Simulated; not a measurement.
YTl under pressure: fit and missing row

YTl, Pm-3m, a = 3.803 Å. The structure is a COD entry; whether it is the stable form wasn't checked. The program: PBE, PAW, 420 eV, Γ-centred 12×12×12 mesh on 2 atoms, Gaussian smearing 0.10 eV; no spin polarisation. Cell and atoms are relaxed at each pressure, and no other structure is tried, so the rows at high pressure may lie past a change of phase.

```
V (Å³/atom) P (GPa)
     19.637    40.06
          ?    19.99
     24.027     9.99
     25.444     5.00
     26.577     1.99
     27.492     0.00
     28.620    -2.01
```

Question: Take V0 = 27.492 Å³/atom, fit the third-order Birch–Murnaghan form to the other rows, and predict the missing volume.

Answer: With the Eulerian strain f = ½[(V0/V)^(2/3) − 1] and y = P/[3f(1 + 2f)^(5/2)], the form is the line y = B0 + 1.5 B0 (B0′ − 4) f. Rows (f, y): 0.12574, 60.6; 0.04698, 56.6; 0.02648, 55.3; 0.01141, 54.9; -0.01323, 54.2. Means f = 0.03948, y = 56.320; Σ(Δf)² = 0.01123, ΣΔfΔy = 0.5362; the slope is their ratio. y = 54.44 + 47.73 f GPa, so B0 = 54.4 GPa and B0′ = 4 + 2 × (47.73)/(3 × 54.44) = 4.58. P = 19.99 GPa is met at f = 0.07923 (y = 58.22), so V = V0 (1 + 2f)^(−3/2) = 22.049 Å³/atom. The run gave 22.079 Å³/atom, so the fit is 0.030 Å³/atom too low, 0.33 % of the span of the series, against an rms of 0.008 Å³/atom on the fitted rows. A fourth-order term fitted to the same rows gives P = 19.71 GPa at this row's volume (the line 19.80, the run 19.99), no gain.

Spin–orbit coupling is left out, which can shift energies with elements as heavy as these.

Timing: 7 of the runs behind this (inputs of 2 atoms) took 10 to 23 s of wall time each (median 13 s), on one thread of Arm Neoverse V1 (where recorded). For example: PBE cell relaxation, 23 s. Launch command of the longest: `dft run input.yaml --threads 1 --pin off --max-ram 2560MiB --backend cpu --events-out ev --progress --plain --runs-dir out`. Some hosts were shared, and the program was a development build.
